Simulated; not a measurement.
**Is this BeTe structure a true minimum?**

It was relaxed at this level from a cell as deposited in COD.

All numbers below come from DFT PBE, scalar-relativistic, plane waves, PAW. Cutoff 420 eV; k points 8×8×8 on the computed 2-atom cell (Γ-centred); Gaussian smearing, width 0.02 eV; no spin polarisation.

The cell below (2 atoms, space group F-43m (No. 216)) is relaxed within its symmetry.

```xyz
2
Lattice="0.0000 2.8320 2.8320 2.8320 0.0000 2.8320 2.8320 2.8320 0.0000" Properties=species:S:1:pos:R:3 pbc="T T T"
Be    0.0000    0.0000    0.0000
Te    4.2480    4.2480    4.2480
```

For the test a repeat of it with 8 atoms (edges 4.01, 6.94, 6.94 Å) was strained at random (σ = 1.5 % a component), the atoms were moved at random (σ = 0.15 Å), and all was relaxed again on a coarse 4×2×2 mesh (in the run’s order of axes) with 0.10 eV smearing, with no symmetry imposed.

These runs have no spin–orbit coupling, which can matter for Te.

Question: Is the structure stable against such a distortion?

Answer: It returns, within 1 meV/atom of the unmoved cell on that mesh and with the same symmetry when read at 0.1 Å (I-4m2 at 0.01 Å, so small strains and shifts remain). So it is stable against the distortions that fit this cell and that this random move excites. Modes that don't fit the cell aren't tested.

Wall time of the runs, where recorded: PBE single point (8 atoms), 4.4 s; PBE cell relaxation (2 runs, 2 to 8 atoms), 6.8 to 35 s each. They ran on one thread of Arm Neoverse V2. Launch command: `dft run input.yaml --threads 1 --pin off --max-ram 2560MiB --backend cpu --events-out ev --progress --plain --runs-dir out`. This isn't a like-for-like benchmark. The hosts were shared, and the program was a development build.
